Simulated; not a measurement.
# TiO2: a relaxation

Aim: relax the cell and atoms of TiO2.

Computed with an electronic-structure code (DFT PBEsol, scalar-relativistic, plane waves, PAW, unless a step's input says otherwise).

**Measured values to compare with.**

“Phonon quarticity induced by changes in phonon-tracked hybridization during lattice expansion and its stabilization of rutile TiO2”, 2015, arxiv:1502.04667 quotes, for a powder of TiO2 at 300 K: lattice constant a 4.592 Å; lattice constant c 2.958 Å.

The results are compared with them further down.

### 1 The system as given

Symmetry: P4_2/mnm, No. 136, tetragonal system. Conventional cell: a = 4.594 Å, b = 4.594 Å, c = 2.959 Å, α = 90.00°, β = 90.00°, γ = 90.00°. Ti (site symmetry mmm) has 6 O at 1.94 to 1.99 Å as nearest neighbours. Around O (site symmetry m2m) lie 3 Ti at 1.94 to 1.99 Å.

Structure file:

```cif
data_structure
_symmetry_space_group_name_H-M 'P4_2/mnm'
_symmetry_Int_Tables_number 136
_cell_length_a 4.5940
_cell_length_b 4.5940
_cell_length_c 2.9590
_cell_angle_alpha 90.000
_cell_angle_beta 90.000
_cell_angle_gamma 90.000
_cell_volume 62.45
loop_
_atom_site_label
_atom_site_type_symbol
_atom_site_symmetry_multiplicity
_atom_site_Wyckoff_symbol
_atom_site_fract_x
_atom_site_fract_y
_atom_site_fract_z
_atom_site_occupancy
Ti1 Ti 2 a 0.00000 0.00000 0.00000 1
O1 O 4 f 0.30600 0.30600 0.00000 1
```

Source of the structure: the Crystallography Open Database.

### 2 A first look at the start

The input, input.yaml:

```yaml
crystal:
  lattice:
    - [4.594, 0.0, 0.0]
    - [0.0, 4.594, 0.0]
    - [0.0, 0.0, 2.959]
  atoms:
    - { symbol: Ti, position: [0.0, 0.0, 0.0], spin: 1.0 }
    - { symbol: Ti, position: [0.5, 0.5, 0.5], spin: 1.0 }
    - { symbol: O, position: [0.306, 0.306, 0.0] }
    - { symbol: O, position: [0.194, 0.806, 0.5] }
    - { symbol: O, position: [0.694, 0.694, 0.0] }
    - { symbol: O, position: [0.806, 0.194, 0.5] }
basis:
  ecutwfc: 420
kpoints:
  mp_grid: { grid: [4, 4, 6] }
hamiltonian:
  xc: pbesol
scf:
  occupations: { method: gaussian, width: 0.1 }
  lower_state_search: "off"
output:
  forces: true
  stress: true
  eigenvalues: true
  populations: true
magnetization:
  spin_polarized: true
```

The run is started by

```sh
> dft run input.yaml --threads 1 --pin off --max-ram 2560MiB --backend cpu --events-out ev --progress --plain --runs-dir out
```

What it wrote, cut to the lines that bear on the results:

```text
Warning: RAYON_NUM_THREADS=1 ignored (pool sized by the plan → 1); use --threads N
[...]
Pseudopotentials: kind: paw
Pseudopotential: Ti, paw, valence charge 12, recommended cutoff 420 eV (normal), Ti.paw
Pseudopotential: O, paw, valence charge 6, recommended cutoff 420 eV (normal), O.paw
Functional definition: PBEsol
[...]
Crystal: 6 atoms, lattice volume = 62.449 Å³
Basis set: ecut = 420 eV, 1217 PW (Γ), exchange–correlation on 64×64×40 points (8 copies of the dense FFT grid, shifted against one another)
Bands: 31, of which v1, the nominal top of the filled ones, is band 24 counted from 1 (23 counted from 0)
Symmetry: 16 space group operations
Space group: P42/mnm (ITA 136), of the structure as read, at distance tolerance 4.0e-5 Å
Magnetic group: BNS 136.495 (UNI 1155), of the structure as read, at distance tolerance 4.0e-5 Å
k-points: 24 of 96
[...]
Starting moments: Σ|m| = 2 μB on 2 of 6 sites
[...]
SCF iter   1: F=—  HF=-7199.421241 eV  |F-HF|=—  |Δ(HF+E_count)|=         —  Δρ=5.34e-2 (↑5.34e-2 ↓5.32e-2)  dr2=1.78e0  dr2_m=1.18e0  M=0.000 μB ∫|m|=0.457 μB  β_m=0.30  ethr=3.10e-3  ⟨swp⟩=5.1  Hψ=5957  notcnv=0
[...]
spin=Collinear: Resta preconditioning applied to the charge; magnetization (m = ρ↑ − ρ↓) channel mixes plain (no charge-response kernel on spin).
[...]
spin-set hold released at iteration 8 (site moments contracting): the magnetisation degrees of freedom join the quasi-Newton model from the next iteration; the mixer history was flushed
[...]
WARN: the starting moments were not kept: the SCF closed with an absolute magnetisation of 7.2e-7 μB, where they sum to 2 μB in size (2 sites). That is at most 0.1 of that sum. Measured as dr2_m measures the in/out step, that magnetisation stands 8.0e-14 eV from none, at or under the [...]
SCF converged after 15 iterations
Magnetization: 0.0000 μB (24.0000 up, 24.0000 down)
Absolute magnetization: 0.0000 μB (∫|ρ↑−ρ↓|, with the PAW one-centre terms)
Spin contamination: 0.0000 ħ² per cell (⟨S²⟩ above its minimum at these occupations)
Per-site moments (μB) at R_I (Å): [(-1.0567114484037393e-7, 0.8017288987919218), (-1.0567114482696488e-7, 0.8017288987919218), (8.608651161199432e-8, 0.8017288987919219), (8.608651152672051e-8, 0.8017288987919218), (8.608651153586247e-8, 0.8017288987919218), (8.608651158072433e-8, [...]
Free energy (F): -7199.599357 eV
[...]
E sigma→0 (E₀):  -7199.599357 eV
Fermi energy:    9.939641 eV
[...]
--- Forces (eV/Å), atoms counted from 1 ---
  atom   1  Ti     0.00000000    -0.00000000     0.00000000
  atom   2  Ti     0.00000000     0.00000000     0.00000000
  atom   3  O     -0.11376390    -0.11376390     0.00000000
  atom   4  O      0.11376390    -0.11376390     0.00000000
  atom   5  O      0.11376390     0.11376390     0.00000000
  atom   6  O     -0.11376390     0.11376390     0.00000000
[...]
--- Stress (GPa, compression-positive) ---
       -0.969603       0.000000       0.000000
        0.000000      -0.969603       0.000000
        0.000000       0.000000      -3.029028
  P = ⅓ Tr σ = -1.6561 GPa (-16.561 kbar)
--- Band table (eV; the first three rows and the last of 48) ---
[...]
--- Löwdin populations: 6 sites ---
  site symbol       q [e]    m [muB]
     0     Ti     10.6565    -0.0000
     1     Ti     10.6565    -0.0000
     2      O      6.6303     0.0000
     3      O      6.6303     0.0000
     4      O      6.6303     0.0000
     5      O      6.6303     0.0000
  spilling = 0.003455 (of n_electrons = 48.000000)
```

It took 6.5 s on 1 thread of Intel Xeon Platinum 8488C (Sapphire Rapids), shared host; peak memory 0.43 GiB.

Per atom:

```csv
atom,Löwdin electrons
Ti1,10.66
Ti2,10.66
O3,6.63
O4,6.63
O5,6.63
O6,6.63
```

The Löwdin counts miss 0.17 of the 48 electrons, which the atomic orbitals do not span, so they are no charges.

From the probe: pressure -1.7 GPa, largest force 0.16 eV/Å, gap on this mesh 1.90 eV. The gap decides the next run's mesh: 6×6×10 points and a smearing of 0.02 eV.

### 3 Full relaxation

The input, input.yaml:

```yaml
crystal:
  lattice:
    - [4.594, 0.0, 0.0]
    - [0.0, 4.594, 0.0]
    - [0.0, 0.0, 2.959]
  atoms:
    - { symbol: Ti, position: [0.0, 0.0, 0.0] }
    - { symbol: Ti, position: [0.5, 0.5, 0.5] }
    - { symbol: O, position: [0.306, 0.306, 0.0] }
    - { symbol: O, position: [0.194, 0.806, 0.5] }
    - { symbol: O, position: [0.694, 0.694, 0.0] }
    - { symbol: O, position: [0.806, 0.194, 0.5] }
basis:
  ecutwfc: 420
kpoints:
  mp_grid: { grid: [6, 6, 10] }
hamiltonian:
  xc: pbesol
scf:
  occupations: { method: gaussian, width: 0.02 }
output:
  forces: true
  stress: true
  eigenvalues: true
relax:
  adjacent_minimum: "off"
  f_tol: 0.005
  max_steps: 80
  cell: { stress_tol: 0.05 }
```

The run is started by

```sh
> dft run input.yaml --threads 1 --pin off --max-ram 2560MiB --backend cpu --events-out ev --progress --plain --runs-dir out
```

What it wrote:

```text
Warning: RAYON_NUM_THREADS=1 ignored (pool sized by the plan → 1); use --threads N
Engine: dft, x86_64-unknown-linux-gnu
[... 4 set-up lines as earlier in the session ...]
  exchange = pbesol_x
  correlation = pbesol_c
Crystal: 6 atoms, lattice volume = 62.449 Å³
Basis set: ecut = 420 eV, 1217 PW (Γ), exchange–correlation on 64×64×40 points (8 copies of the dense FFT grid, shifted against one another)
Bands: 30, of which v1, the nominal top of the filled ones, is band 24 counted from 1 (23 counted from 0)
[... 2 set-up lines as earlier in the session ...]
k-points: 60 of 360
Non-local potential: Ti, projectors of the file, l = 0: 3, l = 1: 2, l = 2: 3, l = 3: 1
Non-local potential: O, projectors of the file, l = 0: 2, l = 1: 2, l = 2: 1
PAW form: soft (Blöchl's): semilocal exchange-correlation on the pseudo side does not see the compensation charge
PAW frozen core: Ti, regenerated for the run's functional, and the local potential with it (the file was generated under x = pbe(κ = 0.804, μ = 0.2195149727645171), c = pbe(β = 0.06672455060314922))
PAW frozen core: O, regenerated for the run's functional, and the local potential with it (the file was generated under x = pbe(κ = 0.804, μ = 0.2195149727645171), c = pbe(β = 0.06672455060314922))
PAW one-centre angular grid: Ti, 590 points (default); XC on 64 Gauss nodes
PAW one-centre angular grid: O, 110 points (default); XC on 64 Gauss nodes
Initial density: superposition of atomic densities (neutral atoms: chi_scale 0, normalization atom), corrected by the library's trained network
Initial wavefunctions: pseudopotential atomic-orbital guess
Functional: x = pbesol(κ = 0.804, μ = 0.12345679012345678), c = pbesol(β = 0.046)
SCF iter   1: F=—  HF=-7199.642066 eV  |F-HF|=—  |Δ(HF+E_count)|=         —  Δρ=1.94e-2  dr2=1.99e-1  ethr=1.77e-3  ⟨swp⟩=5.7  Hψ=7396  notcnv=0
preconditioner: auto → Resta (q_TF=auto, 2.611 Å⁻¹)  ε∞=9.1  [insulator: Δε(μ)=1.716 eV  Ē_g=9.322 eV  σ=0.020 eV  W_gap=1.00  n_scr=18 (ndim 8)  ℏωp=26.6 eV  f_vac=0.019  D(μ)=0.00/eV (n_scr^D=0)  ε∞_Penn≈9.1]
SCF iter   2: F=—  HF=-7199.608622 eV  |F-HF|=—  |Δ(HF+E_count)|=   3.34e-2  Δρ=9.06e-3  dr2=4.65e-2  ethr=4.14e-4  ⟨swp⟩=2.0  Hψ=3204  notcnv=0  defer=91
SCF iter   3: F=—  HF=-7199.600445 eV  |F-HF|=—  |Δ(HF+E_count)|=   8.18e-3  Δρ=2.60e-3  dr2=3.40e-3  ethr=9.68e-5  ⟨swp⟩=2.0  Hψ=2694  notcnv=0  defer=91
SCF iter   4: F=—  HF=-7199.599831 eV  |F-HF|=—  |Δ(HF+E_count)|=   6.14e-4  Δρ=6.48e-4  dr2=1.89e-4  ethr=7.09e-6  ⟨swp⟩=2.0  Hψ=3291  notcnv=0  defer=91
SCF iter   5: F=—  HF=-7199.599873 eV  |F-HF|=—  |Δ(HF+E_count)|=   4.23e-5  Δρ=1.17e-4  dr2=9.58e-6  ethr=3.94e-7  ⟨swp⟩=2.8  Hψ=2737  notcnv=0  defer=91
SCF iter   6: F=—  HF=-7199.599703 eV  |F-HF|=—  |Δ(HF+E_count)|=   1.70e-4  Δρ=4.52e-5  dr2=1.07e-6  ethr=2.00e-8  ⟨swp⟩=2.0  Hψ=3082  notcnv=0  defer=91
SCF iter   7: F=-7199.599704 eV  HF=-7199.599704 eV  |F-HF|=1.73e-8  |Δ(HF+E_count)|=   1.74e-7  Δρ=6.67e-6  dr2=3.21e-8  ethr=2.08e-10  ⟨swp⟩=6.5  Hψ=7851  notcnv=0
SCF 1 converged in 7 iterations: F = -7199.599704 eV  dr2 = 3.21e-8
relax step   1: F+E_penalty+E_count = -7199.59970361 eV  Δ(F+E_penalty+E_count) = +0.000e0 eV  max|allowed force component| = 1.139e-1 eV/Å  Δτ_max = 0.0000 Å  P = -1.665 GPa  Ω = 62.449 Å³  (7 SCF iters, dr2 threshold 1.00e-7 eV, accepted)
Crystal: 6 atoms, lattice volume = 62.138 Å³
Basis set: ecut = 420 eV, 1185 PW (Γ), exchange–correlation on 64×64×40 points (8 copies of the dense FFT grid, shifted against one another)
Initial density: handed on by an earlier stage of this run
Initial wavefunctions: those handed on with the density
iter 1 solved again at ethr=6.57e-7 eV; its pass at ethr=3.10e-3 eV (dr2=3.15e-4 eV) is discarded
SCF iter   1: F=—  HF=-7199.608001 eV  |F-HF|=—  |Δ(HF+E_count)|=         —  Δρ=1.14e-3  dr2=3.50e-4  ethr=6.57e-7  ⟨swp⟩=2.0  Hψ=11303  notcnv=0
preconditioner: auto → Resta (q_TF=auto, 2.613 Å⁻¹)  ε∞=8.9  [insulator: Δε(μ)=1.874 eV  Ē_g=9.473 eV  σ=0.020 eV  W_gap=1.00  n_scr=18 (ndim 8)  ℏωp=26.6 eV  f_vac=0.014  D(μ)=0.00/eV (n_scr^D=0)  ε∞_Penn≈8.9]
SCF iter   2: F=—  HF=-7199.607843 eV  |F-HF|=—  |Δ(HF+E_count)|=   1.58e-4  Δρ=6.06e-4  dr2=1.17e-4  ethr=6.57e-7  ⟨swp⟩=2.0  Hψ=2760  notcnv=0
SCF iter   3: F=—  HF=-7199.607867 eV  |F-HF|=—  |Δ(HF+E_count)|=   2.37e-5  Δρ=3.69e-4  dr2=7.49e-5  ethr=2.45e-7  ⟨swp⟩=3.0  Hψ=3635  notcnv=0
SCF iter   4: F=—  HF=-7199.607856 eV  |F-HF|=—  |Δ(HF+E_count)|=   1.07e-5  Δρ=8.66e-5  dr2=4.49e-6  ethr=1.56e-7  ⟨swp⟩=2.2  Hψ=2570  notcnv=0
SCF iter   5: F=-7199.607857 eV  HF=-7199.607857 eV  |F-HF|=2.00e-7  |Δ(HF+E_count)|=   9.36e-7  Δρ=2.15e-5  dr2=2.51e-7  ethr=1.25e-9  ⟨swp⟩=2.5  Hψ=6445  notcnv=0
SCF 2 converged in 5 iterations: F = -7199.607857 eV  dr2 = 2.51e-7
relax step   2: F+E_penalty+E_count = -7199.60785739 eV  Δ(F+E_penalty+E_count) = -8.154e-3 eV  max|allowed force component| = 7.027e-3 eV/Å  Δτ_max = 0.0090 Å  P = -0.461 GPa  Ω = 62.138 Å³  energy of the carried Pulay correction = +1.556e-3 eV  (5 SCF iters, dr2 threshold 6.00e-7 eV, accepted)
Crystal: 6 atoms, lattice volume = 62.004 Å³
iter 1 solved again at ethr=3.71e-7 eV; its pass at ethr=3.10e-3 eV (dr2=1.78e-4 eV) is discarded
SCF iter   1: F=—  HF=-7199.609352 eV  |F-HF|=—  |Δ(HF+E_count)|=         —  Δρ=5.91e-4  dr2=1.90e-4  ethr=3.71e-7  ⟨swp⟩=2.1  Hψ=9782  notcnv=0
preconditioner: auto → Resta (q_TF=auto, 2.614 Å⁻¹)  ε∞=8.9  [insulator: Δε(μ)=1.884 eV  Ē_g=9.487 eV  σ=0.020 eV  W_gap=1.00  n_scr=18 (ndim 8)  ℏωp=26.7 eV  f_vac=0.013  D(μ)=0.00/eV (n_scr^D=0)  ε∞_Penn≈8.9]
SCF iter   2: F=—  HF=-7199.609171 eV  |F-HF|=—  |Δ(HF+E_count)|=   1.80e-4  Δρ=3.10e-4  dr2=5.19e-5  ethr=3.71e-7  ⟨swp⟩=2.0  Hψ=2760  notcnv=0
SCF iter   3: F=—  HF=-7199.609164 eV  |F-HF|=—  |Δ(HF+E_count)|=   7.49e-6  Δρ=1.29e-4  dr2=8.99e-6  ethr=1.08e-7  ⟨swp⟩=2.1  Hψ=2355  notcnv=0
SCF iter   4: F=—  HF=-7199.609163 eV  |F-HF|=—  |Δ(HF+E_count)|=   5.47e-7  Δρ=3.15e-5  dr2=6.52e-7  ethr=1.87e-8  ⟨swp⟩=2.7  Hψ=2941  notcnv=0
SCF iter   5: F=-7199.609164 eV  HF=-7199.609164 eV  |F-HF|=1.66e-8  |Δ(HF+E_count)|=   2.12e-7  Δρ=6.64e-6  dr2=3.28e-8  ethr=1.25e-9  ⟨swp⟩=4.0  Hψ=5579  notcnv=0
SCF 3 converged in 5 iterations: F = -7199.609164 eV  dr2 = 3.28e-8
relax step   3: F+E_penalty+E_count = -7199.60916366 eV  Δ(F+E_penalty+E_count) = -1.306e-3 eV  max|allowed force component| = 1.966e-2 eV/Å  Δτ_max = 0.0004 Å  P = -0.011 GPa  Ω = 62.004 Å³  energy of the carried Pulay correction = +2.225e-3 eV  (5 SCF iters, dr2 threshold 6.00e-7 eV, accepted)
[... 9 lines left out ...]
relax step   4: F+E_penalty+E_count = -7199.60939798 eV  Δ(F+E_penalty+E_count) = -2.343e-4 eV  max|allowed force component| = 8.126e-3 eV/Å  Δτ_max = 0.0019 Å  P = -0.105 GPa  Ω = 61.985 Å³  energy of the carried Pulay correction = +2.322e-3 eV  (5 SCF iters, dr2 threshold 1.53e-7 eV, accepted)
[... 8 lines left out ...]
relax step   5: F+E_penalty+E_count = -7199.60950350 eV  Δ(F+E_penalty+E_count) = -1.055e-4 eV  max|allowed force component| = 1.132e-5 eV/Å  Δτ_max = 0.0005 Å  P = -0.001 GPa  Ω = 61.967 Å³  energy of the carried Pulay correction = +2.410e-3 eV  (4 SCF iters, dr2 threshold 5.60e-8 eV, accepted)
[... 9 lines left out ...]
relax step   6: F+E_penalty+E_count = -7199.60730862 eV  Δ(F+E_penalty+E_count) = +2.195e-3 eV  max|allowed force component| = 5.573e-5 eV/Å  Δτ_max = 0.0000 Å  P = -0.066 GPa  Ω = 61.967 Å³  stress off target by 1.17e-1 GPa  SCF on the basis re-selected at this cell (its energy is not comparable with the rows above)  (6 SCF iters)
[... 9 lines left out ...]
relax step   7: F+E_penalty+E_count = -7199.60738563 eV  Δ(F+E_penalty+E_count) = -7.701e-5 eV  max|allowed force component| = 4.902e-5 eV/Å  Δτ_max = 0.0001 Å  P = -0.001 GPa  Ω = 61.953 Å³  energy of the carried Pulay correction = +7.181e-5 eV  (4 SCF iters, dr2 threshold 3.42e-8 eV, accepted)
iter 1 solved again at ethr=1.19e-8 eV; its pass at ethr=3.10e-3 eV (dr2=5.70e-6 eV) is discarded
SCF iter   1: F=—  HF=-7199.607437 eV  |F-HF|=—  |Δ(HF+E_count)|=         —  Δρ=6.18e-6  dr2=1.31e-8  ethr=1.19e-8  ⟨swp⟩=3.0  Hψ=12109  notcnv=0
SCF iter   2: F=—  HF=-7199.607295 eV  |F-HF|=—  |Δ(HF+E_count)|=   1.43e-4  Δρ=2.96e-6  dr2=5.61e-9  ethr=2.74e-11  ⟨swp⟩=2.1  Hψ=3250  notcnv=0
SCF iter   3: F=—  HF=-7199.607295 eV  |F-HF|=—  |Δ(HF+E_count)|=   1.66e-9  Δρ=1.25e-6  dr2=1.10e-9  ethr=1.17e-11  ⟨swp⟩=1.7  Hψ=2365  notcnv=0
SCF iter   4: F=—  HF=-7199.607295 eV  |F-HF|=—  |Δ(HF+E_count)|=  2.96e-10  Δρ=7.38e-7  dr2=1.47e-10  ethr=2.29e-12  ⟨swp⟩=2.2  Hψ=2560  notcnv=0
SCF iter   5: F=—  HF=-7199.607295 eV  |F-HF|=—  |Δ(HF+E_count)|=  3.09e-11  Δρ=4.80e-7  dr2=1.03e-10  ethr=1.00e-12  ⟨swp⟩=4.3  Hψ=5903  notcnv=0
SCF iter   6: F=-7199.607295 eV  HF=-7199.607295 eV  |F-HF|=9.09e-12  |Δ(HF+E_count)|=    0.00e0  Δρ=2.00e-7  dr2=1.56e-11  ethr=1.00e-12  ⟨swp⟩=3.0  Hψ=5865  notcnv=0
SCF 8 converged in 6 iterations: F = -7199.607295 eV  dr2 = 1.56e-11
relax step   8: F+E_penalty+E_count = -7199.60729455 eV  Δ(F+E_penalty+E_count) = +9.108e-5 eV  max|allowed force component| = 2.235e-5 eV/Å  Δτ_max = 0.0000 Å  P = -0.002 GPa  Ω = 61.953 Å³  stress off target by 2.72e-3 GPa  SCF on the basis re-selected at this cell (its energy is not comparable with the rows above)  (6 SCF iters)
basis re-selected at this cell: Δ(F+E_penalty+E_count) = +9.108e-5 eV, ΔP = -0.001 GPa vs the last step (what re-selecting the basis moved, of the pressure what is left beyond the Pulay correction that the steps carried, after the strain that the cell walked since its last selection, with what the two solves' SCF thresholds leave and, on support functions, any second-order correction that the steps lacked; it is no measure of the basis error at this ecutwfc). This SCF's stress stands 2.72e-3 GPa from its target on what of the cell is left free (relax.cell.stress_tol is 5.00e-2 GPa) and its largest allowed force component is 2.23e-5 eV/Å (relax.f_tol is 5.00e-3 eV/Å): within both
SCF converged after 6 iterations
Free energy (F): -7199.607295 eV
Harris-Foulkes:  -7199.607295 eV  (|F-HF|=9.09e-12)
Internal energy: -7199.607295 eV  (E = F + TS)
E sigma→0 (E₀):  -7199.607295 eV
Fermi energy:    10.052150 eV
--- Per-component energies (eV) ---
  E_band       = -388.995102
  E_kinetic    = 1244.335497
  E_local      = -3071.333731  (includes V_loc(G=0)·N_el)
  E_nonlocal   = 200.169159
  E_hartree    = 1166.307957
  E_xc         = -487.100360
  E_vxc        = -620.062617  (∫ρ·V_xc dr)
  E_paw        = -2648.709086  (= ΣΔE_a)
  E_vpaw       = -474.729291  (= ΣTr[D̂ρ^β])
  E_aug_tail   = 0.010014  (compensation charges beyond the density's cutoff)
  E_ewald      = -3603.706665
  E_core_change = 0.419920  (= ΣΔE_core)
  E_smearing   = -0.000000  (= −TS)
  E_closure    = 0.000000  (closes the sum)
  Σ components = -7199.607295   (vs F -7199.607295, Δ=0.00e0)
--- Forces (eV/Å), atoms counted from 1 ---
  atom   1  Ti    -0.00000000    -0.00000000     0.00000000
  atom   2  Ti     0.00000000     0.00000000     0.00000000
  atom   3  O      0.00002235     0.00002235     0.00000000
  atom   4  O     -0.00002235     0.00002235     0.00000000
  atom   5  O     -0.00002235    -0.00002235     0.00000000
  atom   6  O      0.00002235    -0.00002235     0.00000000
  max |Σ_I F_I| component: 1.95e-18 eV/Å
--- Stress (GPa, compression-positive) ---
       -0.001649       0.000000       0.000000
        0.000000      -0.001649       0.000000
        0.000000       0.000000      -0.002716
  P = ⅓ Tr σ = -0.0020 GPa (-0.020 kbar)
--- Band table (eV; the first three rows and the last of 60) ---
  k-point 0: bands = ["-47.4424", "-47.4241", "-23.8873", "-23.8873", "-23.7115", "-23.7115", "-23.6687", "-23.6322", "-9.0587", "-7.8507", "-7.0779", "-7.0779", "3.2537", "3.6909", "4.0722", "5.2747", "5.2747", "6.5136", "6.5136", "7.1580", "8.4392", "8.6666", "8.6666", "9.1177", "10.9866", "11.2656", "11.5628", "11.6589", "11.6589", "13.6183"]
  k-point 1: bands = ["-47.4376", "-47.4202", "-23.8751", "-23.8751", "-23.7163", "-23.7091", "-23.7091", "-23.6823", "-8.9481", "-7.7862", "-7.1307", "-7.1307", "3.4054", "3.8065", "4.1903", "5.1369", "5.1369", "6.7418", "6.7418", "6.8364", "7.9980", "8.4592", "8.4592", "9.0722", "11.2546", "11.3752", "11.4891", "11.7903", "11.7903", "13.7112"]
  k-point 2: bands = ["-47.4250", "-47.4102", "-23.8423", "-23.8423", "-23.8390", "-23.8116", "-23.7037", "-23.7037", "-8.6466", "-7.6268", "-7.2686", "-7.2686", "3.8187", "4.1121", "4.5389", "4.9694", "4.9694", "6.1242", "7.0930", "7.1471", "7.1471", "7.9339", "7.9339", "8.8623", "11.3722", "11.5858", "11.7526", "12.1100", "12.1100", "13.4671"]
  k-point 59: bands = ["-47.3877", "-47.3877", "-24.1418", "-24.1418", "-23.7367", "-23.7367", "-23.7121", "-23.7121", "-7.7222", "-7.7222", "-7.3996", "-7.3996", "4.2955", "4.2955", "4.4861", "4.4861", "5.5572", "5.5572", "6.3428", "6.3428", "7.8110", "7.8110", "8.4428", "8.4428", "11.7395", "11.7395", "12.3563", "12.3563", "12.4248", "12.4248"]
--- Relaxed structure (6 steps of the walk, 6 accepted, 2 SCFs on fresh bases) ---
  F+E_penalty+E_count = -7199.60729455 eV   max|allowed force component| = 2.235e-5 eV/Å   (the final SCF, on the basis selected at the relaxed cell)
  cell:  # Å, volume = 61.9527 Å³
    - [4.5912476202858725, 2.983617217879579e-35, 0.0]
    - [2.983617217879579e-35, 4.5912476202858725, 0.0]
    - [0.0, 0.0, 2.938994019487977]
  atoms:
    - { symbol: Ti, position: [1.966699630832734e-21, 6.268855073279543e-20, 0.0] }
    - { symbol: Ti, position: [0.5, 0.5, 0.5] }
    - { symbol: O, position: [0.3044387440119964, 0.3044387440119964, 0.0] }
    - { symbol: O, position: [0.1955612559880036, 0.8044387440119963, 0.5] }
    - { symbol: O, position: [0.6955612559880036, 0.6955612559880036, 0.0] }
    - { symbol: O, position: [0.8044387440119963, 0.1955612559880036, 0.5] }
```

Run time: 35 s. Hardware: 1 thread of Intel Xeon Platinum 8488C (Sapphire Rapids), shared host; peak memory 0.45 GiB.

Relaxation path:

| step | energy from step 1 (eV/cell) | largest force component (eV/Å) | pressure (GPa) | volume (Å³) |
| --- | --- | --- | --- | --- |
| 1 | 0.0000 | 0.1139 | -1.67 | 62.45 |
| 2 | -0.0082 | 0.0070 | -0.46 | 62.14 |
| 3 | -0.0095 | 0.0197 | -0.01 | 62.00 |
| 4 | -0.0097 | 0.0081 | -0.10 | 61.98 |
| 5 | -0.0098 | 0.0000 | 0.00 | 61.97 |
| 6 | -0.0076 | 0.0001 | -0.07 | 61.97 |
| 7 | -0.0077 | 0.0000 | 0.00 | 61.95 |
| 8 | -0.0076 | 0.0000 | 0.00 | 61.95 |

Step 1 is the start. Steps 6, 8 each repeat the geometry before them on a plane-wave basis chosen anew, so the energy can jump there without any move.

|  | before | after | change |
| --- | --- | --- | --- |
| a (Å) | 4.594 | 4.591 | -0.1 % |
| b (Å) | 4.594 | 4.591 | -0.1 % |
| c (Å) | 2.959 | 2.939 | -0.7 % |
| volume (Å³/atom) | 10.41 | 10.33 | -0.8 % |
| shortest distance (Å) | 1.944 | 1.942 | -0.1 % |
| space group (0.01 Å) | P4_2/mnm | P4_2/mnm | same |

Forces and stress were held to the start's 16 operations: a distortion of lower symmetry was not tested.

(Part 1 of 2 ends here.)
